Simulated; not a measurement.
Relaxed bulk SnPt3, space group Pm-3m (No. 221):

```cif
data_structure
_symmetry_space_group_name_H-M 'Pm-3m'
_symmetry_Int_Tables_number 221
_cell_length_a 4.0606
_cell_length_b 4.0606
_cell_length_c 4.0606
_cell_angle_alpha 90.000
_cell_angle_beta 90.000
_cell_angle_gamma 90.000
_cell_volume 66.95
loop_
_atom_site_label
_atom_site_type_symbol
_atom_site_symmetry_multiplicity
_atom_site_Wyckoff_symbol
_atom_site_fract_x
_atom_site_fract_y
_atom_site_fract_z
_atom_site_occupancy
Sn1 Sn 1 a 0.00000 0.00000 0.00000 1
Pt1 Pt 3 c 0.00000 0.50000 0.50000 1
```

Miller indices refer to the conventional cell of Pm-3m (No. 221), a = 4.061 Å, b = 4.061 Å, c = 4.061 Å, α = 90.00°, β = 90.00°, γ = 90.00°.

The (100) slab of 6 planes, 10.2 Å thick with 15 Å of vacuum as cut; outer planes SnPt (top) and Pt (bottom).

Computed with DFT PBE, scalar-relativistic, plane waves, PAW. Settings: cutoff 420 eV, Γ-centred mesh 9×9×1 on the computed 12-atom cell, Gaussian smearing of 0.10 eV; no spin polarisation. A dipole correction removes the field between periodic images along c.

With the atoms at the bulk's places:

* Surface energy (mean of both faces): 1.69 J/m²
* Work function: 4.65 eV (top), 5.56 eV (bottom)
* Dipole of the slab along +c, per cell: 0.0834 e·Å

(1) What changes when all atoms relax?

Slabs this thin can still miss converged surface energies by a few hundredths of a J/m² and work functions by about a tenth of an eV. Other terminations of this plane can be more stable.

Spin-orbit coupling is left out, which matters for the bands of heavy elements.

Answers

(1) The energy falls by 0.098 J/m² a face, and the largest move is 0.13 Å.

For the relaxed slab, the surface energy (mean of both faces) is 1.60 J/m². The work function is 4.51 eV (top), 5.46 eV (bottom) and the dipole of the slab along +c, per cell is 0.0866 e·Å.

| plane (bottom to top) | atoms | spacing to next, bulk (Å) | relaxed (Å) | change (%) | rumpling (Å) |
| --- | --- | --- | --- | --- | --- |
| 1 | Pt2 | 2.030 | 1.908 | -6.0 | 0.000 |
| 2 | SnPt | 2.030 | 2.029 | -0.1 | 0.107 |
| 3 | Pt2 | 2.030 | 2.028 | -0.1 | 0.000 |
| 4 | SnPt | 2.030 | 2.027 | -0.1 | 0.026 |
| 5 | Pt2 | 2.030 | 2.057 | +1.3 | 0.000 |
| 6 | SnPt |  |  |  | 0.256 |

Worked out: the slab's 12 atoms lie 3.286 eV above the same atoms in the bulk. Shared over two faces of 16.49 Å² this is 99.6 meV/Å², and 1 eV/Å² is 16.02 J/m², which gives 1.60 J/m². The top plane, flat in the bulk, buckles with Sn 0.26 Å above Pt. The faces differ by 0.95 eV because the slab carries a dipole: a dipole layer of p per area A shifts the vacuum level by e·p/(ε0·A) = 180.95 V·Å × 0.0866 e·Å / 16.49 Å² = 0.95 eV.

Relaxation is concentrated at the two faces, while the interior spacings stay almost at their bulk values. On the Pt face the outer spacing shrinks by 6.0 %, as expected for a transition metal: atoms that have lost neighbours strengthen their remaining bonds to the plane below. The 1.3 % expansion at the SnPt face is an average that hides opposite displacements, with Pt drawn inward and Sn pushed outward. The larger Sn atom probably relieves lateral compression this way, while Pt gains stronger back-bonding through its d states.

The lower work function of the SnPt face fits the lower electronegativity of Sn. Charge shifted towards Pt leaves the protruding Sn slightly positive, and this outward-pointing surface dipole eases electron emission. Most of the contrast already exists before relaxation, so it stems mainly from the different terminations rather than from the buckling. The mean surface energy does not reveal which of the two faces costs more to create.

Wall time of the runs, where recorded: PBE cell relaxation (4 atoms), 9.7 s; PBE single point (2 runs, 4 to 12 atoms), 1.1 to 20 s each; PBE relaxation (12 atoms), 2.2 min. They ran on 4 threads of Intel Xeon Platinum 8488C (Sapphire Rapids). Launch command: `dft run input.yaml --threads 4 --pin off --max-ram 10240MiB --backend cpu --events-out ev --progress --plain --runs-dir out`. This isn't a like-for-like benchmark. The hosts were shared with other jobs. The program was a development build.
